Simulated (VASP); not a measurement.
# MgSe: response to an epitaxial strain

MgSe, Fm-3m (no. 225), 8 atoms in the cell. PBEsol, relaxations at fixed in-plane lattice; PAW potentials Se, Mg (PBE set).

## Input

INCAR.step1:
```
PREC = Accurate ; ENCUT = 350
EDIFF = 1E-8 ; ISMEAR = 0
SIGMA = 0.05 ; LREAL = False
LASPH = True ; NELM = 100
ALGO = Normal ; LWAVE = False
LCHARG = False ; GGA = PS
IBRION = 2 ; NSW = 60
ISIF = 3 ; EDIFFG = -0.002
POTIM = 0.5 ; KPAR = 4
```

INCAR.step2, as INCAR.step1 but for:
```
- EDIFFG = -0.002
+ EDIFFG = -5E-4
+ LATTICE_CONSTRAINTS = .FALSE. .FALSE. .TRUE.
```

KPOINTS:
```
Automatic mesh
0
Gamma
  6 6 6
  0 0 0
```

POSCAR.step1:
```
MgSe
1.0
    5.4510000000      0.0000000000      0.0000000000
    0.0000000000      5.4510000000      0.0000000000
    0.0000000000      0.0000000000      5.4510000000
Se Mg
4 4
Direct
    0.5000000000      0.0000000000      0.0000000000
    0.5000000000      0.5000000000      0.5000000000
    0.0000000000      0.0000000000      0.5000000000
    0.0000000000      0.5000000000      0.0000000000
    0.0000000000      0.0000000000      0.0000000000
    0.0000000000      0.5000000000      0.5000000000
    0.5000000000      0.0000000000      0.5000000000
    0.5000000000      0.5000000000      0.0000000000
```

POSCAR.step2:
```
MgSe
1.0
    5.4475665223      0.0000000000      0.0000000000
    0.0000000000      5.4475665223      0.0000000000
    0.0000000000      0.0000000000      5.4475665223
Se Mg
4 4
Direct
    0.5000000000      0.0000000000      0.0000000000
    0.5000000000      0.5000000000      0.5000000000
    0.0000000000      0.0000000000      0.5000000000
    0.0000000000      0.5000000000      0.0000000000
    0.0000000000      0.0000000000      0.0000000000
    0.0000000000      0.5000000000      0.5000000000
    0.5000000000      0.0000000000      0.5000000000
    0.5000000000      0.5000000000      0.0000000000
```

POSCAR.step4:
```
MgSe
1.0
    5.4203286897      0.0000000000      0.0000000000
    0.0000000000      5.4203286897      0.0000000000
    0.0000000000      0.0000000000      5.4475665223
Se Mg
4 4
Direct
    0.5000000000      0.0000000000      0.0000000000
    0.5000000000      0.5000000000      0.5000000000
    0.0000000000      0.0000000000      0.5000000000
    0.0000000000      0.5000000000      0.0000000000
    0.0000000000      0.0000000000      0.0000000000
    0.0000000000      0.5000000000      0.5000000000
    0.5000000000      0.0000000000      0.5000000000
    0.5000000000      0.5000000000      0.0000000000
```

POSCAR.step6:
```
MgSe
1.0
    5.4339476060      0.0000000000      0.0000000000
    0.0000000000      5.4339476060      0.0000000000
    0.0000000000      0.0000000000      5.4475665223
Se Mg
4 4
Direct
    0.5000000000      0.0000000000      0.0000000000
    0.5000000000      0.5000000000      0.5000000000
    0.0000000000      0.0000000000      0.5000000000
    0.0000000000      0.5000000000      0.0000000000
    0.0000000000      0.0000000000      0.0000000000
    0.0000000000      0.5000000000      0.5000000000
    0.5000000000      0.0000000000      0.5000000000
    0.5000000000      0.5000000000      0.0000000000
```

POSCAR.step8:
```
MgSe
1.0
    5.4611854386      0.0000000000      0.0000000000
    0.0000000000      5.4611854386      0.0000000000
    0.0000000000      0.0000000000      5.4475665223
Se Mg
4 4
Direct
    0.5000000000      0.0000000000      0.0000000000
    0.5000000000      0.5000000000      0.5000000000
    0.0000000000      0.0000000000      0.5000000000
    0.0000000000      0.5000000000      0.0000000000
    0.0000000000      0.0000000000      0.0000000000
    0.0000000000      0.5000000000      0.5000000000
    0.5000000000      0.0000000000      0.5000000000
    0.5000000000      0.5000000000      0.0000000000
```

POSCAR.step10:
```
MgSe
1.0
    5.4748043549      0.0000000000      0.0000000000
    0.0000000000      5.4748043549      0.0000000000
    0.0000000000      0.0000000000      5.4475665223
Se Mg
4 4
Direct
    0.5000000000      0.0000000000      0.0000000000
    0.5000000000      0.5000000000      0.5000000000
    0.0000000000      0.0000000000      0.5000000000
    0.0000000000      0.5000000000      0.0000000000
    0.0000000000      0.0000000000      0.0000000000
    0.0000000000      0.5000000000      0.5000000000
    0.5000000000      0.0000000000      0.5000000000
    0.5000000000      0.5000000000      0.0000000000
```

Commands (each step's output is kept before the next begins):
```
cat potpaw_PBE.64/Se/POTCAR potpaw_PBE.64/Mg/POTCAR > POTCAR
cp INCAR.step1 INCAR
cp POSCAR.step1 POSCAR
mpirun -np 4 vasp_std > vasp.out
# POSCAR: the relaxed cell with a and b scaled by 1
cp INCAR.step2 INCAR
cp POSCAR.step2 POSCAR
mpirun -np 4 vasp_std > vasp.out
cp CONTCAR POSCAR
mpirun -np 4 vasp_std > vasp.out
# POSCAR: the relaxed cell with a and b scaled by 0.995
cp POSCAR.step4 POSCAR
mpirun -np 4 vasp_std > vasp.out
cp CONTCAR POSCAR
mpirun -np 4 vasp_std > vasp.out
# POSCAR: the relaxed cell with a and b scaled by 0.9975
cp POSCAR.step6 POSCAR
mpirun -np 4 vasp_std > vasp.out
cp CONTCAR POSCAR
mpirun -np 4 vasp_std > vasp.out
# POSCAR: the relaxed cell with a and b scaled by 1.0025
cp POSCAR.step8 POSCAR
mpirun -np 4 vasp_std > vasp.out
cp CONTCAR POSCAR
mpirun -np 4 vasp_std > vasp.out
# POSCAR: the relaxed cell with a and b scaled by 1.005
cp POSCAR.step10 POSCAR
mpirun -np 4 vasp_std > vasp.out
cp CONTCAR POSCAR
mpirun -np 4 vasp_std > vasp.out
```

## Result

- d ln c / d ln a, c relaxed at each in-plane lattice: -0.54
- Biaxial modulus (GPa): 143

Cells held at set in-plane strains, c relaxed:

| In-plane strain (%) | c (Å) | In-plane stress (GPa, compression positive) | Energy (meV/atom) | Gap on the mesh (eV) |
|---|---|---|---|---|
| -0.5 | 5.4626 | 0.74 | 0.5 | 1.74 |
| -0.2 | 5.4550 | 0.37 | 0.1 | 1.75 |
| 0.0 | 5.4476 | 0.00 | 0.0 | 1.77 |
| 0.2 | 5.4404 | -0.35 | 0.1 | 1.74 |
| 0.5 | 5.4330 | -0.69 | 0.4 | 1.72 |

VASP 6.6.1 took 232 s on 4 cores (Intel Xeon 6975P-C (Granite Rapids)), a shared host.
